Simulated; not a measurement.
Input and command of a calculation (plane waves; scalar-relativistic PAW potentials unless the input names others):

```yaml
crystal:
  lattice:
    - [-6.3365469572, 0.0, -4.4631407452]
    - [6.3365469572, 0.0, -4.4631407452]
    - [0.0, -6.3365469572, 4.4631407452]
  atoms:
    - { symbol: Al, position: [1.0006356538, 0.7506356538, 0.2448107946] }
    - { symbol: Al, position: [0.2558248592, 0.0058248592, 0.7551892054] }
    - { symbol: Al, position: [0.2486389474, 0.4994099697, 0.2486957513] }
    - { symbol: Al, position: [0.7494099697, -0.0013610526, 0.2486957513] }
    - { symbol: Al, position: [1.0007142184, 0.2499431962, 0.7513042487] }
    - { symbol: Al, position: [0.4999431962, 0.7507142184, 0.7513042487] }
    - { symbol: Al, position: [0.4995192529, 0.2495192529, 0.2498203302] }
    - { symbol: Al, position: [0.7496989226, 0.4996989226, 0.7501796698] }
    - { symbol: Ga, position: [0.7360994644, 0.7502827096, 0.5] }
    - { symbol: Ga, position: [0.0007580214, 0.0011010643, 0.0009936522] }
    - { symbol: Ga, position: [0.0002827096, 0.4860994644, 0.5] }
    - { symbol: Ga, position: [0.4998495136, 0.0013013502, 0.5] }
    - { symbol: Ga, position: [0.7501074121, 0.2497643692, -0.0009936522] }
    - { symbol: Ga, position: [0.2511010643, 0.7507580214, 0.0009936522] }
    - { symbol: Ga, position: [0.2513013502, 0.2498495136, 0.5] }
    - { symbol: Ga, position: [0.4997643692, 0.5001074121, -0.0009936522] }
    - { symbol: O, position: [0.0100099649, 0.7600099649, 0.5] }
    - { symbol: "N", position: [0.2545995869, 0.0045995869, -0.0020391969] }
    - { symbol: "N", position: [0.2558719353, 0.5071818321, 0.5] }
    - { symbol: "N", position: [0.7571818321, 0.0058719353, 0.5] }
    - { symbol: "N", position: [0.0055436063, 0.2555436063, 0.0] }
    - { symbol: "N", position: [0.5055436063, 0.7555436063, 0.0] }
    - { symbol: "N", position: [0.5063565813, 0.2563565813, 0.5] }
    - { symbol: "N", position: [0.7566387838, 0.5066387838, 0.0020391969] }
    - { symbol: "N", position: [0.9946767201, 0.9940842253, 0.2514044472] }
    - { symbol: "N", position: [0.2432722729, 0.2426797781, 0.7485955528] }
    - { symbol: "N", position: [0.2440842253, 0.7446767201, 0.2514044472] }
    - { symbol: "N", position: [0.7444583067, 0.2452981208, 0.2498103367] }
    - { symbol: "N", position: [0.9946479699, 0.495487784, 0.7501896633] }
    - { symbol: "N", position: [0.4926797781, 0.9932722729, 0.7485955528] }
    - { symbol: "N", position: [0.4952981208, 0.4944583067, 0.2498103367] }
    - { symbol: "N", position: [0.745487784, 0.7446479699, 0.7501896633] }
  host:
    lattice:
      - [3.1682734786, 0.0, 0.0]
      - [0.0, 3.1682734786, 0.0]
      - [0.0, 0.0, 4.4631407452]
    atoms:
      - { symbol: Al, position: [0.5, 0.5, 0.5] }
      - { symbol: Ga, position: [0.0, 0.0, 0.0] }
      - { symbol: "N", position: [0.5, 0.0, 0.7382749166] }
      - { symbol: "N", position: [0.0, 0.5, 0.2617250834] }
total_charge: 1
basis:
  ecutwfc: 420
  xc_grid: 2
kpoints:
  mp_grid: { grid: [2, 2, 2], shift: [0.5, 0.5, 0.5] }
hamiltonian:
  xc: gga
scf:
  occupations: { method: gaussian, width: 0.01 }
  max_iter: 60
output:
  forces: true
  eigenvalues: true
```

```bash
dft run input.yaml --threads 4 --pin off --max-ram 6144MiB --backend cpu --events-out ev --progress --plain --runs-dir out
```

Q: Will this input run?

A: The program refuses it, because of an unknown functional (hamiltonian.xc: "pbe" → "gga"). With the sound run's settings it is accepted.

Abridged log:
```
Error: YAML parse error: error: line 56 column 7: hamiltonian.xc: unknown variant `gga`, expected one of `lda`, `lda-pw`, `pw92`, `pbe`, `pbesol`, `rpbe`, `revpbe`, `blyp`, `pbe0`, `revpbe0`, `b3lyp`, `b3lyp5`, `hse06`, `wpbeh`, `hiss`, `lc_wpbe`, `cam_b3lyp`, `hf`, `r2scan`, `r2scanh`, `r2scan0`, `r2scan50`
  --> <input>:56:7
   |
54 |   mp_grid: { grid: [2, 2, 2], shift: [0.5, 0.5, 0.5] }
55 | hamiltonian:
56 |   xc: gga
   |       ^ hamiltonian.xc: unknown variant `gga`, expected one of `lda`, `lda-pw`, `pw92`, `pbe`, `pbesol`, `rpbe`, `revpbe`, `blyp`, `pbe0`, `revpbe0`, `b3lyp`, `b3lyp5`, `hse06`, `wpbeh`, `hiss`, `lc_wpbe`, `cam_b3lyp`, `hf`, `r2scan`, `r2scanh`, `r2scan0`, `r2scan50`
57 | scf:
58 |   occupations: { method: gaussian, width: 0.01 }
   |
```